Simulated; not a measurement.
LaOF (started from an entry of an open crystallographic database), relaxed with r2SCAN: the symmetry is R-3m (No. 166, trigonal); a = 4.050 Å, c = 20.215 Å in the conventional setting, 15.95 Å³ an atom. La is surrounded by 4 O at 2.41–2.42 Å and 4 F at 2.58–2.60 Å; O is surrounded by 4 La at 2.41–2.42 Å; F is surrounded by 4 La at 2.58–2.60 Å. The primitive cell holds 6 atoms in 95.69 Å³. (Simulation; spin polarisation is off.)

Computed values: HSE06 (4×4×4) gives a least gap of 5.85 eV, direct. PBEsol's static dielectric constant, on its own cell and averaged over directions, is 14.5.

Q: What is the density?

A: The cell holds 2 La, 2 O, 2 F: M = 2×138.905 + 2×15.999 + 2×18.998 = 347.80 u in V = 95.69 Å³. ρ = 1.66054 × M/V = 1.66054 × 347.80/95.69 = 6.035 g/cm³, for the static r2SCAN lattice.

Q: At what wavelength does absorption set in by HSE06, excitons left aside?

A: λ = 1239.84 eV nm/E: 212 nm for the least gap. That lies in the ultraviolet, so by this gap the crystal is transparent to visible light.

Q: As a gate dielectric 2.5 nm thick, what equivalent oxide thickness and capacitance would it have, with 3.9 for amorphous SiO₂?

A: EOT = t × 3.9/κ = 2.5 × 3.9/14.5 = 0.67 nm; C/A = ε₀κ/t = 8.854 × 14.5/2.5 = 51.4 fF/µm². This takes the ideal crystal's mean κ, without interface layers; the tensor is anisotropic (13.5, 15.0, 15.0), so an oriented film differs.

Spin-orbit coupling is left out.

For a response run the program warns that the ground state's bands aren't all converged, so ε∞ carries an extra error.

Cost: 7 timed runs behind this needed 4.7 to 55 s of wall time each (median 26 s), on 2 threads of AMD EPYC 7R13 (Zen 3), plus one NVIDIA H100 GPU for 2 of the runs. Among them: PBE band structure, 6.5 s on 2 threads; HSE06 single point, 55 s on one NVIDIA H100 GPU, with 2 threads. This isn't a like-for-like benchmark. The hosts were shared, so the times are rough. The program was a development build.
